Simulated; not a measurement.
SCF settings and convergence: FeS2

The cell (12 atoms) is FeS2 in the coordinates of a database entry, unrelaxed (space group P1). Forces or pressure are large there, so the entry is far from the computed equilibrium and may be faulty or of a sample under other conditions, or the chosen U doesn't suit it. Source: COD entry 9000595; the sample's temperature and pressure aren't taken into account, and it need not be the stable phase.

```
CELL_PARAMETERS angstrom
5.41660 0.00000 0.00000
0.00000 5.41660 0.00000
0.00000 0.00000 5.41660
ATOMIC_POSITIONS crystal
Fe 0.00100 0.00200 0.00300
Fe 0.49660 0.00010 0.50360
Fe 0.50010 0.50200 0.00110
Fe 0.99940 0.50130 0.50380
S 0.38570 0.38320 0.38400
S 0.11490 0.61140 0.88460
S 0.88540 0.11570 0.61430
S 0.61530 0.88650 0.11410
S 0.61510 0.61320 0.61370
S 0.88540 0.38180 0.11490
S 0.11470 0.88560 0.38410
S 0.38570 0.11610 0.88420
```

Atoms are numbered from 1 in the order listed.

Theory: DFT, PBE+U, PAW, plane waves, scalar-relativistic.

```
Hubbard term (Dudarev form) : U − J = 5.3 eV on Fe d, on Löwdin-orthonormalised all-electron atomic orbitals
Plane-wave cutoff           : 420 eV
k-point mesh                : 3×3×3 (Γ-centred)
Occupations                 : Fermi–Dirac smearing, 0.1 eV
Valence electrons           : 112
Spin                        : collinear, starting moments Fe1 4.00, Fe2 4.00, Fe3 4.00, Fe4 4.00 μB
```

The total moment includes the space between the atomic spheres.

The starting density is a sum of atomic densities. β is the mixing step of the charge; the magnetisation has a step of its own, which the program sets unless it is named.

A static U favours moments and orbital order; the result depends on U and need not be the measured state. Only one magnetic start was run, with no search, so the state need not be the lowest.

Launched as:
```sh
dft run input.yaml --threads 2 --pin off --max-ram 5120MiB --backend cpu --events-out ev --progress --plain --runs-dir out
```

Machine: 2 threads of Arm Neoverse V2, with other jobs on the host.

Each row changes the named settings. The search for lower states is off throughout, and rows that name a mixer don't switch to direct minimisation unless they say so. “A, then B” is a new run with the settings A changed by B. Counts include iterations that the program adds to test a close or to solve more bands, and some failed runs stop two short of their limit.

```tsv
settings	iteration limit	outcome	wall time (s)	result against the default run
default SCF settings	default	converged in 30 iterations	52	reference
Broyden, β 0.4, magnetisation mixing 2.0	80	converged in 26 iterations	49	the same free energy, forces change by up to 0.001 eV/Å
tetrahedron occupations	80	converged in 35 iterations	60	free energy shifted by +6.1 meV/atom, zero-width estimate shifted by +1.0 meV/atom, forces change by up to 0.116 eV/Å, pressure 25.5 GPa against 25.7
Broyden, β 1.2, history 8	80	input refused	0.02	invalid value for `scf.mixing.beta`: must be finite and in (0, 1]; got 1.2
Broyden, β 1.2, history 8, then β lowered to 0.3	80	converged in 26 iterations	45	the same free energy, forces change by up to 0.001 eV/Å
Anderson, β 1.0, history 4, no preconditioner	80	not converged after 80 iterations	610	diverges
Anderson, β 1.0, history 4, no preconditioner, then β lowered to 0.25	80	not converged after 80 iterations	120	slow
Anderson, β 1.0, history 4, no preconditioner, then a switch to direct minimisation allowed after 20 iterations, with a limit of 80	80	converged in 32 iterations	210	the same free energy
Anderson, β 1.0, history 4, no preconditioner, then mixing history raised to 8	80	not converged after 80 iterations	130	slow
Anderson, β 1.0, history 4, no preconditioner, then Kerker preconditioner added	80	converged in 36 iterations	73	the same free energy, forces change by up to 0.001 eV/Å
Broyden, β 0.4, magnetisation mixing 1.6	80	converged in 24 iterations	44	the same free energy, forces change by up to 0.001 eV/Å
k-point mesh 2x2x2	80	converged in 29 iterations	15	free energy shifted by +5.2 meV/atom, forces change by up to 0.079 eV/Å, pressure 25.4 GPa against 25.7
fixed occupations	80	input refused	0.07	inconsistent input (scf.occupations.method, magnetization): a σ = 0 step fill (method: fixed, or a smearing width below the step floor) with no hard lock on the total moment puts the same N_el/2 bands in each spin channel, [...]
fixed occupations, then Fermi–Dirac smearing of 0.1 eV	80	converged in 30 iterations	51	the same free energy
Methfessel–Paxton smearing, width 0.05 eV	80	converged in 34 iterations	57	free energy shifted by +5.2 meV/atom, zero-width estimate shifted by +0.2 meV/atom, forces change by up to 0.050 eV/Å, pressure 25.8 GPa against 25.7
Broyden, β 0.5, history 8, no preconditioner	80	not converged after 80 iterations	120	slow
negative smearing width	default	input refused	0.02	invalid value for `scf.occupations.width`: must be finite and ≥ 0; got -0.1 eV
```

With the default settings (MSR1 mixing, preconditioner Kerker) the run converges, ferromagnetic, site moments Fe1 2.11, Fe2 2.11, Fe3 2.12, Fe4 2.11 μB, total 7.94 μB per cell, no gap on the k-mesh. At the default threshold and band count the same state takes 24 iterations at best (“Broyden, β 0.4, magnetisation mixing 1.6”) and 36 at worst (“Anderson, β 1.0, history 4, no preconditioner, then Kerker preconditioner added”). 7 of 17 runs gave no result.
